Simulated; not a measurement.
input.yaml

```yaml
crystal:
  lattice:
    - [0.0, 2.5208522565, 2.5208522565]
    - [2.5208522565, 0.0, 2.5208522565]
    - [2.5208522565, 2.5208522565, 0.0]
  atoms:
    - { symbol: Th, position: [0.0, 0.0, 0.0] }
hamiltonian:
  xc: pbe
  pseudopotentials:
    kind: paw
    paw:
      Th: "pseudopotentials/Th.paw"
basis:
  ecutwfc: 420
  fft_grid_basis: typed
kpoints:
  mp_grid: { grid: [18, 18, 18], shift: [0, 0, 0] }
magnetization:
  spin_polarized: false
scf:
  occupations: { method: fermi_dirac, width: 0.1 }
```

and its output:

```
Engine: dft, aarch64-unknown-linux-gnu
Pseudopotentials: kind: paw
Pseudopotential: Th, paw, valence charge 12, recommended cutoff 420 eV (normal) 
Functional definition: PBE
  parameter kappa = 0.804
  parameter beta = 0.06672455060314922
  exchange = pbe_x(kappa = kappa, mu = beta*pi^2/3)
  correlation = pbe_c(beta = beta)
Crystal: 1 atoms, lattice volume = 32.039 Å³
Basis set: ecut = 420 eV, 609 PW (Γ)
Bands: 10, of which v1, the nominal top of the filled ones, is band 6 counted from 1 (5 counted from 0)
Symmetry: 48 space group operations
Space group: Fm-3m (ITA 225), of the structure as read, at distance tolerance 3.2e-5 Å
k-points: 195 of 5832
Non-local potential: Th, projectors of the file, l = 0: 3, l = 1: 2, l = 2: 2, l = 3: 3
PAW form: soft (Blöchl's): semilocal exchange-correlation on the pseudo side does not see the compensation charge
PAW one-centre angular grid: Th, 590 points (default); XC on 64 Gauss nodes
Initial density: superposition of atomic densities (neutral atoms: chi_scale 0, normalization atom), corrected by the library's trained network
Initial wavefunctions: pseudopotential atomic-orbital guess
Functional: x = pbe(κ = 0.804, μ = 0.2195149727645171), c = pbe(β = 0.06672455060314922)
SCF iter   1: F=—  HF=-13233.688875 eV  |F-HF|=—  |Δ(HF+E_count)|=         —  Δρ=5.15e-3  dr2=3.32e-3  ethr=1.77e-3  ⟨swp⟩=4.2  Hψ=9888  notcnv=0
SCF iter   2: F=—  HF=-13233.690083 eV  |F-HF|=—  |Δ(HF+E_count)|=   1.21e-3  Δρ=3.02e-3  dr2=1.20e-3  ethr=2.76e-5  ⟨swp⟩=1.7  Hψ=3757  notcnv=0
SCF iter   3: F=—  HF=-13233.690576 eV  |F-HF|=—  |Δ(HF+E_count)|=   4.93e-4  Δρ=1.70e-4  dr2=4.65e-6  ethr=1.00e-5  ⟨swp⟩=2.5  Hψ=3116  notcnv=0
SCF iter   4: F=—  HF=-13233.690581 eV  |F-HF|=—  |Δ(HF+E_count)|=   5.19e-6  Δρ=2.84e-5  dr2=2.48e-7  ethr=3.88e-8  ⟨swp⟩=2.2  Hψ=3050  notcnv=0
iter 5 did not close the SCF: its close was put off for the readings that it lacked (scf_convergence_deferred on its scf_iter line)
SCF iter   5: F=-13233.690581 eV  HF=-13233.690581 eV  |F-HF|=3.58e-8  |Δ(HF+E_count)|=   3.45e-8  Δρ=1.09e-5  dr2=5.02e-8  ethr=2.07e-9  ⟨swp⟩=2.0  Hψ=3237  notcnv=0
SCF iter   6: F=-13233.690581 eV  HF=-13233.690581 eV  |F-HF|=1.28e-9  |Δ(HF+E_count)|=   1.59e-8  Δρ=2.48e-6  dr2=2.24e-9  ethr=4.18e-10  ⟨swp⟩=1.0  Hψ=6100  notcnv=0
SCF 1 converged in 6 iterations: F = -13233.690581 eV  dr2 = 2.24e-9
SCF converged after 6 iterations
Free energy (F): -13233.690581 eV
Harris-Foulkes:  -13233.690581 eV  (|F-HF|=1.28e-9)
Internal energy: -13233.645444 eV  (E = F + TS)
E sigma→0 (E₀):  -13233.668013 eV
Entropy (-TS):   -0.045137 eV (-45.137 meV/atom)
Fermi energy:    15.752762 eV
--- Per-component energies (eV) ---
  E_band       = 1.183097
  E_kinetic    = 225.622636
  E_local      = -316.755097  (includes V_loc(G=0)·N_el)
  E_nonlocal   = 159.304872
  E_hartree    = 78.515946
  E_xc         = -388.319486
  E_vxc        = -177.106658  (∫ρ·V_xc dr)
  E_paw        = -12049.184769  (= ΣΔE_a)
  E_vpaw       = -46.915333  (= ΣTr[D̂ρ^β])
  E_aug_tail   = -0.000001  (compensation charges beyond the density's cutoff)
  E_ewald      = -942.829544
  E_smearing   = -0.045137  (= −TS)
  E_closure    = 0.000000  (closes the sum)
  Σ components = -13233.690581   (vs F -13233.690581, Δ=0.00e0)
```

Cost: the run behind this needed 1.4 s of wall time on 4 threads (processor not recorded). The program was a development build.
